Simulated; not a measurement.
**TaRu (P4/mmm): electronic heat capacity and spin susceptibility from the density of states**

These are results of an electronic-structure code, DFT r2SCAN, scalar-relativistic, plane waves, PAW, not measurements.

Settings: cutoff 500 eV, Γ-centred mesh 14×14×12 on the computed 2-atom cell, Gaussian smearing of 0.10 eV; no spin polarisation.

Relaxed cell: P4/mmm, a = 3.043 Å, b = 3.043 Å, c = 3.394 Å, α = 90.00°, β = 90.00°, γ = 90.00°, 2 atoms in the primitive cell. Whether it is the stable form of this composition wasn't checked.

The density of states at the Fermi level is 1.882 states/eV in the cell of 2 atoms (1 formula unit; both spins, tetrahedra on a 21×21×18 mesh).

Problem. What Sommerfeld coefficient and Pauli susceptibility does this give?

Solution. Per formula unit N(E_F) = 1.882 states/eV. γ = (π²/3) k_B² N(E_F) N_A = 2.357 mJ/(mol K²) per state/eV, so γ = 4.4 mJ/(mol K²), a mole of formula units. χ_P = μ_B² N(E_F) N_A = 3.23×10⁻⁵ emu/mol per state/eV gives 6.1×10⁻⁵ emu/mol. This is the bare band result: a measured γ of the same phase is as a rule larger by a factor 1 + λ from phonons and spin fluctuations, the spin part of χ is larger by the Stoner factor, and a measured χ also holds orbital and core terms. N(E_F) at one energy is sensitive to the mesh where the density of states has sharp peaks.

Spin-orbit coupling is left out, which matters for the bands of heavy elements.

A run of the r2SCAN single point behind this (2 atoms in its input) took 69 s on one thread of Arm Neoverse V2, with a peak memory of 0.61 GiB. Launch command: `dft run input.yaml --threads 1 --pin off --max-ram 2560MiB --backend cpu --events-out ev --progress --plain --runs-dir out`. The host was shared with other jobs. The program was a development build.
